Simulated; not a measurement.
## EuAl2Ge2

Computed with an electronic-structure code (plane waves, PAW, 420 eV cutoff): PBE+U (U_eff = 6 eV on Eu 4f), scalar-relativistic, collinear spin, 6×6×4 k-mesh, Gaussian smearing of 0.05 eV; PAW files: the program's generated set soft_2.

```yaml
crystal:
  lattice:
    - [4.25372, 0.00000, 0.00000]
    - [-2.12686, 3.68383, 0.00000]
    - [0.00000, 0.00000, 7.32774]
  atoms:
    - { symbol: Eu, position: [0.00000, 0.00000, 0.00000] }
    - { symbol: Al, position: [0.33333, 0.66667, 0.62761] }
    - { symbol: Al, position: [0.66667, 0.33333, 0.37239] }
    - { symbol: Ge, position: [0.33333, 0.66667, 0.26726] }
    - { symbol: Ge, position: [0.66667, 0.33333, 0.73274] }
```

The chain of runs began from a measured cell (COD), expanded in volume.

Starting moments: Eu 7.6 μB on each such atom, all parallel.

The open shells were started in several ways at this geometry:
- carried from the relaxation
- from atoms, symmetry kept, no search for lower states
- from atoms, default search
- from atoms, wider search

(1) Do they end in different states?

Answer:

(1) No. All 4 end within 0.5 meV/atom, with a gap of zero (metallic), spin moments Eu 6.90 μB and occupations Eu1 up: 0.99 0.99 0.99 1.00 1.00 1.00 1.00; Eu1 down: 0.00 0.00 0.00 0.00 0.00 0.00 0.00.

For elements this heavy, spin–orbit coupling would shift levels and gaps; it isn't included here. Site moments are of spin, integrated over atomic spheres. The k-mesh is coarse, so small energy differences aren't converged.

Run times: 5 of the runs behind this (inputs of 5 atoms) took 3 to 29 s of wall time each (median 19 s), on 4 threads of Intel Xeon Platinum 8488C (Sapphire Rapids). Launch command: `dft run input.yaml --threads 4 --pin off --max-ram 7168MiB --backend cpu --events-out ev --progress --plain --runs-dir out`. The hosts were shared, and the program was a development build.
